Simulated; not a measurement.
**SiC: experiment and calculation**

**The experiment to reproduce.**

A printed reference work, textbook reports, for a bulk crystal of SiC at 300 K: lattice constant a 3.0806 Å; lattice constant c 15.1173 Å.

How close the calculation comes is told below.

All numbers below come from an electronic-structure code, DFT PBEsol, scalar-relativistic, plane waves, PAW.

Settings: cutoff 420 eV, Γ-centred mesh 12×12×6 on the computed 4-atom cell, Gaussian smearing of 0.02 eV; no spin polarisation.

Relaxed structure, symmetry kept:

```cif
data_structure
_symmetry_space_group_name_H-M 'P6_3mc'
_symmetry_Int_Tables_number 186
_cell_length_a 3.0758
_cell_length_b 3.0758
_cell_length_c 5.0477
_cell_angle_alpha 90.000
_cell_angle_beta 90.000
_cell_angle_gamma 120.000
_cell_volume 41.36
loop_
_atom_site_label
_atom_site_type_symbol
_atom_site_symmetry_multiplicity
_atom_site_Wyckoff_symbol
_atom_site_fract_x
_atom_site_fract_y
_atom_site_fract_z
_atom_site_occupancy
Si1 Si 2 b 0.33333 0.66667 0.00458 1
C1 C 2 b 0.33333 0.66667 0.38042 1
```

* Space group: P6_3mc (No. 186)
* Volume per atom: 10.34 Å³
* Formation energy from the elements' standard states (uncorrected): -0.260 eV/atom
* Kohn–Sham band gap: 2.12 eV, indirect from Γ to K
* Löwdin character of the top 1 eV of the valence band: C 2p 84 %, Si 3p 13 %
* Löwdin character of the lowest 1 eV of the conduction band: Si 3p 44 %, C 2s 14 %, C 2p 13 %, Si 3s 9 %, unprojected 20 %
* Electron masses at the edge by Cartesian direction of the standard setting (m_e; degenerate bands sorted by energy; no spin-orbit coupling): x: 0.43; y: 0.43; z: 0.26
* Hole masses at the edge by Cartesian direction of the standard setting (m_e; degenerate bands sorted by energy; no spin-orbit coupling): x: 2.5, 0.32; y: 2.5, 0.32; z: 1.5, 1.5
* Bulk modulus: 222 GPa
* Its pressure derivative: 3.9
* Bader charges (e): Si (2 in the cell) 2.76, C (2 in the cell) -2.76

Against the measured lattice constant a of SiC, 3.0806 Å (300 K; a printed reference work, textbook), the calculated 3.076 Å is off by -0.2 %. The measured c of this compound is far from this cell's, so the row may belong to another stacking. Against the measured lattice constant c of SiC, 15.1173 Å (300 K; a printed reference work, textbook), the calculated 5.048 Å is off by -66.6 %. So large a difference can come from the functional (as between layers that it hardly binds), but also from another choice of axes, another phase or a misread value. The calculation is for 0 K without zero-point motion.

Run times: 9 of the runs behind this (inputs of 2 to 4 atoms) needed 0.39 to 60 s of wall time each (median 11 s), on 1 to 4 threads of Arm Neoverse V1 (where recorded). Among them: PBEsol cell relaxation, 4.7 s on 4 threads; PBEsol fixed-volume relaxation (4 runs), 11 to 16 s each on one thread; PBEsol single point, 60 s on one thread. Launch command of the longest: `dft run input.yaml --threads 1 --pin off --max-ram 2560MiB --backend cpu --events-out ev --progress --plain --runs-dir out`. The times give a sense of scale, and aren't a controlled comparison. Some hosts were shared with other jobs. The program was a development build.
